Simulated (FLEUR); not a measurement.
A run of FLEUR MaX-R8.1 (patched build s14) is set up as follows.

inp.xml

```xml
<?xml version="1.0" encoding="UTF-8" standalone="no"?>
<fleurInput fleurInputVersion="0.39">
   <comment>
      HoBi                                                                                                
   </comment>
   <calculationSetup>
      <cutoffs Kmax="3.8" Gmax="11.8" GmaxXC="11.8" numbands="0"/>
      <scfLoop itmax="60" minDistance="0.00001" maxIterBroyd="15" imix="Anderson" alpha="0.05" precondParam="0.0" spinf="2.0"/>
      <coreElectrons ctail="T" frcor="F" kcrel="0" coretail_lmax="0"/>
      <xcFunctional name="bh" relativisticCorrections="F"/>
      <magnetism jspins="2"/>
      <soc l_soc="F" theta="0.0" phi="0.0" spav="F"/>
      <expertModes spex="0" secvar="F"/>
      <geometryOptimization l_f="F" forcealpha="1.0" forcemix="BFGS" epsdisp="0.00001" epsforce="0.00001"/>
      <ldaU l_linMix="F" mixParam="0.05" spinf="1.0"/>
   </calculationSetup>
   <cell>
      <bzIntegration valenceElectrons="42.0" mode="hist" fermiSmearingEnergy="0.00183747">
         <kPointListSelection listName="default-1"/>
         <!-- k-points included here -->
         <xi:include xmlns:xi="http://www.w3.org/2001/XInclude" href="kpts.xml"> </xi:include>
      </bzIntegration>
      <!-- symmetry operations included here -->
      <xi:include xmlns:xi="http://www.w3.org/2001/XInclude" href="sym.xml"> </xi:include>
      <bulkLattice scale="1.0">
         <bravaisMatrix>
            <row-1>    0.0000000000000000     5.8846071520043992     5.8846071520043992</row-1>
            <row-2>    5.8846071520043992     0.0000000000000000     5.8846071520043992</row-2>
            <row-3>    5.8846071520043992     5.8846071520043992     0.0000000000000000</row-3>
         </bravaisMatrix>
      </bulkLattice>
   </cell>
   <atomSpecies>
      <species name="Bismuth (Bi)" element="Bi" atomicNumber="83">
         <mtSphere radius="2.66" gridPoints="879" logIncrement="0.015"/>
         <atomicCutoffs lmax="11" lnonsphr="8"/>
         <electronConfig flipSpins="F">
            <coreConfig>(1s1/2) (2s1/2) (2p1/2) (2p3/2) (3s1/2) (3p1/2) (3p3/2) (4s1/2) (3d3/2) (3d5/2) (4p1/2) (4p3/2) (5s1/2) (4d3/2) (4d5/2) (4f5/2) (4f7/2)</coreConfig>
            <valenceConfig>(5p1/2) (5p3/2) (6s1/2) (5d3/2) (5d5/2) (6p1/2) (6p3/2)</valenceConfig>
            <stateOccupation state="(6p1/2)" spinUp="0.500000" spinDown="0.500000"/>
            <stateOccupation state="(6p3/2)" spinUp="1.000000" spinDown="1.000000"/>
         </electronConfig>
         <energyParameters s="6" p="6" d="5" f="5"/>
         <lo type="SCLO" l="1" n="5" eDeriv="0"/>
         <lo type="SCLO" l="1" n="5" eDeriv="1"/>
         <lo type="SCLO" l="0" n="6" eDeriv="2"/>
         <lo type="SCLO" l="2" n="5" eDeriv="2"/>
         <lo type="SCLO" l="3" n="5" eDeriv="2"/>
      </species>
      <species name="Holmium (H4.001" element="Ho" atomicNumber="67">
         <mtSphere radius="2.66" gridPoints="879" logIncrement="0.015"/>
         <atomicCutoffs lmax="11" lnonsphr="8"/>
         <electronConfig flipSpins="F">
            <coreConfig>(1s1/2) (2s1/2) (2p1/2) (2p3/2) (3s1/2) (3p1/2) (3p3/2) (4s1/2) (3d3/2) (3d5/2) (4p1/2) (4p3/2) (4d3/2) (4d5/2)</coreConfig>
            <valenceConfig>(5s1/2) (5p1/2) (5p3/2) (6s1/2) (4f5/2) (4f7/2)</valenceConfig>
            <stateOccupation state="(4f5/2)" spinUp="3.0" spinDown="1.7142857142857"/>
            <stateOccupation state="(4f7/2)" spinUp="4.0" spinDown="2.2857142857143"/>
         </electronConfig>
         <energyParameters s="6" p="5" d="5" f="4"/>
         <lo type="SCLO" l="0" n="5" eDeriv="0"/>
         <lo type="HELO" l="1" n="6" eDeriv="0"/>
         <lo type="HELO" l="1" n="6" eDeriv="1"/>
         <lo type="SCLO" l="2" n="5" eDeriv="2"/>
         <lo type="SCLO" l="3" n="4" eDeriv="2"/>
      </species>
   </atomSpecies>
   <atomGroups>
      <atomGroup species="Bismuth (Bi)">
         <relPos label="                   1">1.000/2.000 1.000/2.000 1.000/2.000</relPos>
         <force calculate="T" relaxXYZ="TTT"/>
      </atomGroup>
      <atomGroup species="Holmium (H4.001">
         <relPos label="                   2">.0000000000 .0000000000 .0000000000</relPos>
         <force calculate="T" relaxXYZ="TTT"/>
      </atomGroup>
   </atomGroups>
   <output dos="F" band="F" slice="F">
      <checks vchk="F" cdinf="F"/>
      <bandDOS minEnergy="-.5*Htr" maxEnergy="0.5*Htr" sigma="0.015" storeEVData="T"/>
      <vacuumDOS vacdos="F" integ="F" star="F" nstars="0" locx1="0.0" locy1="0.0" locx2="0.0" locy2="0.0" nstm="0" tworkf="0.0"/>
      <unfoldingBand unfoldBand="F" supercellX="1" supercellY="1" supercellZ="1"/>
      <plotting iplot="0" polar="F">
         <plot TwoD="T" vec1="  1.0  0.0  0.0" vec2="  0.0  1.0  0.0" vec3="  0.0  0.0  1.0" zero="  0.0  0.0  0.0" file="plot"/>
      </plotting>
      <chargeDensitySlicing numkpt="0" minEigenval="0.0" maxEigenval="0.0" nnne="0" pallst="F"/>
      <specialOutput eonly="F"/>
      <magneticCircularDichroism mcd="F" energyLo="-10.0" energyUp="0.0"/>
   </output>
  <!-- We include the file relax.xml here to enable relaxations (see documentation) -->
  <xi:include xmlns:xi="http://www.w3.org/2001/XInclude" href="relax.xml"> <xi:fallback/> </xi:include>
</fleurInput>
```

Contents of crystal.txt:

```
HoBi
&input cartesian=F /
0.0000000000  3.1140000000  3.1140000000
3.1140000000  0.0000000000  3.1140000000
3.1140000000  3.1140000000  0.0000000000
1.8897261246
1.0 1.0 1.0

2
83 0.5000000000  0.5000000000  0.5000000000
67 0.0000000000  0.0000000000  0.0000000000 : 4.001

&kpt div1=7 div2=7 div3=7 gamma=T /
```

The input inp.xml (bands):

```
<?xml version="1.0" encoding="UTF-8" standalone="no"?>
<fleurInput fleurInputVersion="0.39">
   <comment>
      HoBi                                                                                                
   </comment>
   <calculationSetup>
      <cutoffs Kmax="3.8" Gmax="11.8" GmaxXC="11.8" numbands="0"/>
      <scfLoop itmax="60" minDistance="0.00001" maxIterBroyd="15" imix="Anderson" alpha="0.05" precondParam="0.0" spinf="2.0"/>
      <coreElectrons ctail="T" frcor="F" kcrel="0" coretail_lmax="0"/>
      <xcFunctional name="bh" relativisticCorrections="F"/>
      <magnetism jspins="2"/>
      <soc l_soc="F" theta="0.0" phi="0.0" spav="F"/>
      <expertModes spex="0" secvar="F"/>
      <geometryOptimization l_f="F" forcealpha="1.0" forcemix="BFGS" epsdisp="0.00001" epsforce="0.00001"/>
      <ldaU l_linMix="F" mixParam="0.05" spinf="1.0"/>
   </calculationSetup>
   <cell>
      <bzIntegration valenceElectrons="42.0" mode="hist" fermiSmearingEnergy="0.00183747">
         <kPointListSelection listName="path-1"/>
         <!-- k-points included here -->
         <xi:include xmlns:xi="http://www.w3.org/2001/XInclude" href="kpts.xml"> </xi:include>
      </bzIntegration>
      <!-- symmetry operations included here -->
      <xi:include xmlns:xi="http://www.w3.org/2001/XInclude" href="sym.xml"> </xi:include>
      <bulkLattice scale="1.0">
         <bravaisMatrix>
            <row-1>    0.0000000000000000     5.8846071520043992     5.8846071520043992</row-1>
            <row-2>    5.8846071520043992     0.0000000000000000     5.8846071520043992</row-2>
            <row-3>    5.8846071520043992     5.8846071520043992     0.0000000000000000</row-3>
         </bravaisMatrix>
      </bulkLattice>
   </cell>
   <atomSpecies>
      <species name="Bismuth (Bi)" element="Bi" atomicNumber="83">
         <mtSphere radius="2.66" gridPoints="879" logIncrement="0.015"/>
         <atomicCutoffs lmax="11" lnonsphr="8"/>
         <electronConfig flipSpins="F">
            <coreConfig>(1s1/2) (2s1/2) (2p1/2) (2p3/2) (3s1/2) (3p1/2) (3p3/2) (4s1/2) (3d3/2) (3d5/2) (4p1/2) (4p3/2) (5s1/2) (4d3/2) (4d5/2) (4f5/2) (4f7/2)</coreConfig>
            <valenceConfig>(5p1/2) (5p3/2) (6s1/2) (5d3/2) (5d5/2) (6p1/2) (6p3/2)</valenceConfig>
            <stateOccupation state="(6p1/2)" spinUp="0.500000" spinDown="0.500000"/>
            <stateOccupation state="(6p3/2)" spinUp="1.000000" spinDown="1.000000"/>
         </electronConfig>
         <energyParameters s="6" p="6" d="5" f="5"/>
         <lo type="SCLO" l="1" n="5" eDeriv="0"/>
         <lo type="SCLO" l="1" n="5" eDeriv="1"/>
         <lo type="SCLO" l="0" n="6" eDeriv="2"/>
         <lo type="SCLO" l="2" n="5" eDeriv="2"/>
         <lo type="SCLO" l="3" n="5" eDeriv="2"/>
      </species>
      <species name="Holmium (H4.001" element="Ho" atomicNumber="67">
         <mtSphere radius="2.66" gridPoints="879" logIncrement="0.015"/>
         <atomicCutoffs lmax="11" lnonsphr="8"/>
         <electronConfig flipSpins="F">
            <coreConfig>(1s1/2) (2s1/2) (2p1/2) (2p3/2) (3s1/2) (3p1/2) (3p3/2) (4s1/2) (3d3/2) (3d5/2) (4p1/2) (4p3/2) (4d3/2) (4d5/2)</coreConfig>
            <valenceConfig>(5s1/2) (5p1/2) (5p3/2) (6s1/2) (4f5/2) (4f7/2)</valenceConfig>
            <stateOccupation state="(4f5/2)" spinUp="3.0" spinDown="1.7142857142857"/>
            <stateOccupation state="(4f7/2)" spinUp="4.0" spinDown="2.2857142857143"/>
         </electronConfig>
         <energyParameters s="6" p="5" d="5" f="4"/>
         <lo type="SCLO" l="0" n="5" eDeriv="0"/>
         <lo type="HELO" l="1" n="6" eDeriv="0"/>
         <lo type="HELO" l="1" n="6" eDeriv="1"/>
         <lo type="SCLO" l="2" n="5" eDeriv="2"/>
         <lo type="SCLO" l="3" n="4" eDeriv="2"/>
      </species>
   </atomSpecies>
   <atomGroups>
      <atomGroup species="Bismuth (Bi)">
         <relPos label="                   1">1.000/2.000 1.000/2.000 1.000/2.000</relPos>
         <force calculate="T" relaxXYZ="TTT"/>
      </atomGroup>
      <atomGroup species="Holmium (H4.001">
         <relPos label="                   2">.0000000000 .0000000000 .0000000000</relPos>
         <force calculate="T" relaxXYZ="TTT"/>
      </atomGroup>
   </atomGroups>
   <output dos="F" band="T" slice="F">
      <checks vchk="F" cdinf="F"/>
      <bandDOS minEnergy="-.5*Htr" maxEnergy="0.5*Htr" sigma="0.015" storeEVData="T"/>
      <vacuumDOS vacdos="F" integ="F" star="F" nstars="0" locx1="0.0" locy1="0.0" locx2="0.0" locy2="0.0" nstm="0" tworkf="0.0"/>
      <unfoldingBand unfoldBand="F" supercellX="1" supercellY="1" supercellZ="1"/>
      <plotting iplot="0" polar="F">
         <plot TwoD="T" vec1="  1.0  0.0  0.0" vec2="  0.0  1.0  0.0" vec3="  0.0  0.0  1.0" zero="  0.0  0.0  0.0" file="plot"/>
      </plotting>
      <chargeDensitySlicing numkpt="0" minEigenval="0.0" maxEigenval="0.0" nnne="0" pallst="F"/>
      <specialOutput eonly="F"/>
      <magneticCircularDichroism mcd="F" energyLo="-10.0" energyUp="0.0"/>
   </output>
  <!-- We include the file relax.xml here to enable relaxations (see documentation) -->
  <xi:include xmlns:xi="http://www.w3.org/2001/XInclude" href="relax.xml"> <xi:fallback/> </xi:include>
</fleurInput>
```

Potentials or basis: all-electron, FLAPW.

The run is started by

```sh
$ inpgen -f crystal.txt -profile fastHighL
$ # inp.xml edited to the form shown
$ fleur
$ fleur   # second run, on inp.xml (bands)
```

Problem. Estimate the site moments.

Solution. Bi +0.04; Ho +3.61 μB.

Problem. What does it give for the net moment?

Solution. 3.73 μB per cell.

Core levels (eV from the Fermi level):
```
atom                                                                                                                                                                                                                                                     levels
1 Bi  1s1/2 -90447.9, 2s1/2 -16233.7, 2p1/2 -15599.6, 2p3/2 -13281.7, 3s1/2 -3913.7, 3p1/2 -3627.0, 3p3/2 -3108.1, 4s1/2 -893.4, 3d3/2 -2637.3, 3d5/2 -2527.2, 4p1/2 -768.8, 4p3/2 -640.7, 5s1/2 -152.1, 4d3/2 -437.8, 4d5/2 -413.9, 4f5/2 -150.3, 4f7/2 -144.8
2 Ho                                               1s1/2 -55384.7, 2s1/2 -9258.8, 2p1/2 -8814.9, 2p3/2 -7959.0, 3s1/2 -2067.3, 3p1/2 -1872.7, 3p3/2 -1694.1, 4s1/2 -408.0, 3d3/2 -1359.3, 3d5/2 -1320.3, 4p1/2 -330.8, 4p3/2 -290.5, 4d3/2 -163.1, 4d5/2 -155.7
```

Caveat: the magnetic or orbital state may not be the lowest; spin-orbit coupling is left out, which moves the levels of the heavy elements; without U or exact exchange the f levels are misplaced, which can close gaps and shift moments and volumes. The state reached can hang on the start; a lower one may exist.

Time and hardware: the BH band structure behind this (2 atoms in its input) needed 2.1 min of wall time on one thread of Intel Xeon Platinum 8259CL (Skylake/Cascade Lake). Command: `inpgen -f crystal.txt -profile fastHighL; fleur; fleur (bands)`. The host was shared with other jobs.
